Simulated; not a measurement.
# HgS under changes of volume

One of the cells (23.549 Å³/atom); the others are scaled copies at fixed shape and fractional positions:

```
Hg S
1.0
     4.14500    0.00000    0.00000
    -2.07250    3.58968    0.00000
     0.00000    0.00000    9.49600
Hg S
3 3
Direct
  0.28020 0.28020 0.00000
  0.00000 0.71980 0.33333
  0.71980 0.00000 0.66667
  0.51110 0.51110 0.50000
  0.00000 0.48890 0.83333
  0.48890 0.00000 0.16667
```

Measurements of this composition are mostly on another form, of space group No. 152.

| Property | Result |
| --- | --- |
| Program | unnamed code |
| Functional | PBEsol |
| Potentials or basis | all-electron LAPW, scalar-relativistic |
| Cutoff | 292 eV (chosen from the basis error) |
| Basis error allowed | 0.001 eV/atom |
| k mesh | 8 × 8 × 3 |
| Occupations | fermi-dirac, width 0.05 eV |
| Spin | no spin polarisation |

```tsv
volume (Å³/atom)	energy over the lowest point (meV/atom)	pressure (GPa)	gap on the mesh (eV)	largest force (eV/Å)
22.136	?	?	?	?
22.607	11.41	3.5	1.48	0.545
23.078	3.45	1.9	1.41	0.348
23.549	0.00	0.5	1.36	0.167
24.020	0.56	-0.8	1.30	0.031
24.491	4.69	-2.0	1.25	0.154
24.962	11.97	-3.0	1.20	0.296
```

Question: What does the run at 22.136 Å³/atom give?

Answer: Energy over the lowest point 24.46 meV/atom; pressure 5.4 GPa; gap on the mesh 1.54 eV; largest force 0.758 eV/Å.

Worked out: A Birch-Murnaghan fit of order 3 (a polynomial in V^(-2/3)) to the other rows has its minimum at 23.71 Å³/atom with B0 = V·E''(V) = 66 GPa and B' = 5.0 at fixed shape and positions, which overstates the stiffness. It gives 24.46 meV/atom at 22.136 Å³/atom, against the run's 24.46, and -dE/dV = 5.4 GPa, against 5.4. A straight line through the other rows of the gap, of slope -2.8 eV per unit of ln V, extrapolates to 1.53 eV, against the run's 1.54.

Energies are extrapolated to zero smearing.

Caveats: spin-orbit coupling is left out, which moves the levels of the heavy elements; an odd mesh through Γ misses points on the zone boundary, where band edges often lie.

Timing: 7 timed runs behind this (PBEsol single point; inputs of 6 atoms) took 47 to 53 s of wall time each (median 50 s), on 4 threads of Intel Xeon Platinum 8488C (Sapphire Rapids). Launch command: `dft run input.yaml --threads 4 --pin off --max-ram 12288MiB --backend cpu --events-out ev --progress --plain --runs-dir out`. The hosts were shared with other jobs. The program was a development build.
